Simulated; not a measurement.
YSi2:

```
Y Si
1.0
     3.85000    0.00000    0.00000
    -1.92500    3.33420    0.00000
     0.00000    0.00000    4.14000
Y Si
1 2
Direct
  0.00000 0.00000 0.00000
  0.66667 0.33333 0.50000
  0.33333 0.66667 0.50000
```

| Property | Result |
| --- | --- |
| Program | unnamed code |
| Task | single point |
| Functional | PBE |
| Potentials or basis | all-electron LAPW, scalar-relativistic |
| Cutoff | 260 eV (chosen from the basis error) |
| Basis error allowed | 0.001 eV/atom |
| k mesh | 8 × 8 × 7 |
| Occupations | fermi-dirac, width 0.05 eV |
| Spin | no spin polarisation |

On this cell: pressure 10.6 GPa; largest force under 0.003 eV/Å; band gap on the k mesh none (metal or under the smearing width).

The same run follows on a disturbed copy (atoms moved at random, drawn with an rms of 0.05 Å):

```xyz
3
Lattice="3.8500 0.0000 0.0000 -1.9250 3.3342 0.0000 0.0000 0.0000 4.1400" Properties=species:S:1:pos:R:3 pbc="T T T"
Y    -0.0058    0.0028    0.0292
Si    1.9402    1.0937    2.0626
Si    0.0334    2.1954    2.0662
```

What changes?

The energy (extrapolated to zero smearing) moves by +4.4 meV/atom; pressure 10.8 GPa; largest force 0.472 eV/Å; band gap on the k mesh none (metal or under the smearing width).

Forces on the atoms (eV/Å):
```
Y    0.132 -0.112 -0.346
Si   0.245 -0.112  0.171
Si  -0.377  0.224  0.176
```

Stress tensor (GPa, compression positive):
```
16.34 -0.89 -0.08
-0.89 15.40  0.07
-0.08  0.07  0.53
```

Cost: of two timed runs behind this (PBE single point; inputs of 3 atoms), the shorter took 8.2 s of wall time and the longer 72 s, on 2 threads of Arm Neoverse V1. Launch command: `dft run input.yaml --threads 2 --pin off --max-ram 6144MiB --backend cpu --events-out ev --progress --plain --runs-dir out`. The hosts were shared, and the program was a development build.
